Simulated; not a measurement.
# CeSi2Ru2: settings compared

Launch command:

```bash
dft run input.yaml --threads 1 --pin off --max-ram 2560MiB --backend cpu --events-out ev --progress --plain --runs-dir out
```

Input:

```yaml
crystal:
  lattice:
    - [0.0, 4.178823, 0.0]
    - [4.178823, 0.0, 0.0]
    - [2.089412, 2.089412, -4.889773]
  atoms:
    - { symbol: Ru, position: [0.75, 0.25, 0.5] }
    - { symbol: Ru, position: [0.25, 0.75, 0.5] }
    - { symbol: Si, position: [0.3684, 0.3684, 0.2632] }
    - { symbol: Si, position: [0.6316, 0.6316, 0.7368] }
    - { symbol: Ce, position: [0.0, 0.0, 0.0] }
  symmetry: { tolerance: 0.0003 }
kpoints:
  mp_grid: { grid: [5, 5, 5], shift: [0, 0, 0] }
magnetization:
  spin_polarized: false
scf:
  occupations: { method: fermi_dirac }
hamiltonian:
  pseudopotentials: { kind: paw }
  xc: pbe
basis:
  ecutwfc: 420
output:
  forces: true
  stress: true
  eigenvalues: true
  write_density: true
  write_potential: true
  elf: true
  volumetric_format: npy
```

Origin of the cell: a database entry, scaled a little.

The smearing width isn't typed, so it takes its default of 0.1 eV.

Output of this run (shortened):

```
band count auto-derived: 36 (N_el = 52.0; filled up to band 26; 32 by the electrons, moments and atoms)
Pseudopotentials: kind: paw
Pseudopotential: Ru, paw, valence charge 16, recommended cutoff 420 eV (normal), Ru.paw
Pseudopotential: Si, paw, valence charge 4, recommended cutoff 420 eV (normal), Si.paw
Pseudopotential: Ce, paw, valence charge 12, recommended cutoff 420 eV (normal), Ce.paw
Functional definition: PBE
  exchange = pbe_x(kappa = kappa, mu = beta*pi^2/3)
  correlation = pbe_c(beta = beta)
Crystal: 5 atoms, lattice volume = 85.388 Å³
Basis set: ecut = 420 eV, 1661 PW (Γ), exchange–correlation on 60×60×80 points (8 copies of the dense FFT grid, shifted against one another)
Bands: 36, of which v1, the nominal top of the filled ones, is band 26 counted from 1 (25 counted from 0)
Symmetry: 16 space group operations
[… 8 lines left out …]
Initial density: superposition of atomic densities (neutral atoms: chi_scale 0, normalization atom), corrected by the library's trained network
Functional: x = pbe(κ = 0.804, μ = 0.219515), c = pbe(β = 0.066725)
SCF iter   1: F=—  HF=-19608.997723 eV  Δρ=3.77e-3  dr2=6.59e-3
SCF iter   2: F=—  HF=-19609.000585 eV  Δρ=2.13e-3  dr2=2.27e-3
SCF iter   3: F=—  HF=-19609.002164 eV  Δρ=7.20e-4  dr2=5.44e-4
SCF iter   4: F=—  HF=-19609.002165 eV  Δρ=4.71e-4  dr2=2.46e-4
SCF iter   5: F=—  HF=-19609.002156 eV  Δρ=1.38e-4  dr2=2.66e-5
SCF iter   6: F=—  HF=-19609.002167 eV  Δρ=7.85e-5  dr2=8.78e-6
SCF iter   7: F=—  HF=-19609.002167 eV  Δρ=1.21e-5  dr2=2.21e-7
SCF iter   8: F=-19609.002167 eV  HF=-19609.002167 eV  Δρ=2.99e-6  dr2=6.92e-9
SCF 1 converged in 8 iterations: F = -19609.002167 eV  dr2 = 6.92e-9
SCF converged after 8 iterations
Free energy (F): -19609.002167 eV
Harris-Foulkes:  -19609.002167 eV  (|F-HF|=6.74e-9)
Internal energy: -19608.798389 eV  (E = F + TS)
E sigma→0 (E₀):  -19608.900278 eV
Entropy (-TS):   -0.203778 eV (-40.756 meV/atom)
Fermi energy:    15.538712 eV
--- Per-component energies (eV) ---
  E_band       = -249.262980
  E_kinetic    = 1493.809140
  E_local      = -4425.506880  (includes V_loc(G=0)·N_el)
  E_nonlocal   = 690.713612
  E_hartree    = 1615.715662
  E_xc         = -720.832860
  E_vxc        = -827.705352  (∫ρ·V_xc dr)
  E_paw        = -13424.160225  (= ΣΔE_a)
  E_vpaw       = -412.007136  (= ΣTr[D̂ρ^β])
  E_aug_tail   = -0.000329  (compensation charges beyond the density's cutoff)
  E_ewald      = -4838.536510
  E_smearing   = -0.203778  (= −TS)
  Σ components = -19609.002167   (vs F -19609.002167, Δ=0.00e0)
--- Forces (eV/Å), atoms counted from 1 ---
  atom   1  Ru    -0.000000     0.000000    -0.000000
  atom   2  Ru     0.000000    -0.000000     0.000000
  atom   3  Si     0.000000     0.000000    -0.029301
  atom   4  Si    -0.000000    -0.000000     0.029301
  atom   5  Ce    -0.000000     0.000000     0.000000
  max |Σ_I F_I| component: 0.0 eV/Å
--- Stress (GPa, compression-positive) ---
        1.225545      -0.000000       0.000000
       -0.000000       1.225545       0.000000
        0.000000       0.000000      -0.309426
  P = ⅓ Tr σ = 0.7139 GPa (7.139 kbar)
```

The same input was run again with these changes:

1. `scf.algorithm` default → direct_min; `scf.convergence.dr2_threshold` default → 1.0e-06
2. `crystal.symmetry` { tolerance: 0.0003 } → { detect: false }; `accuracy` default → low; `scf.occupations.method` fermi_dirac → tetrahedron
3. `scf.eigensolver.kind` default → davidson; `basis.xc_grid` default → 3
4. `hamiltonian.dispersion` default → d3bj

```
 run        end  SCF iterations  P (GPa)  max force component (eV/Å)  moment (μB)  ΔE(σ→0) (meV/atom)
base  converged               8     0.71                       0.029            –                   0
   1  converged               5     0.71                       0.029            –                0.00
   2  converged              13     0.40                       0.079            –                0.73
   3  converged               7     0.71                       0.029            –                0.00
   4  converged               8    -4.10                       0.025            –                   –
```

Energies are compared only where functional, datasets, charge and starting cell are the same.

Not properties of the system: run 2 (too coarse or loose: `accuracy` = low).

Caveats of the base run: f shells without a U or exact exchange are poorly placed; no spin polarisation, so a magnetic state may lie lower; no spin-orbit coupling, though heavy elements are present; the k mesh is coarse if the cell is a metal.

Run 1: the SCF threshold is loose for forces.
Run 2: forces and stress under tetrahedra may miss the slope of the energy.

Time of the base run: 5.3 s on 1 thread of Arm Neoverse V1 (shared host), peak memory 0.38 GiB, from the program's own first density.
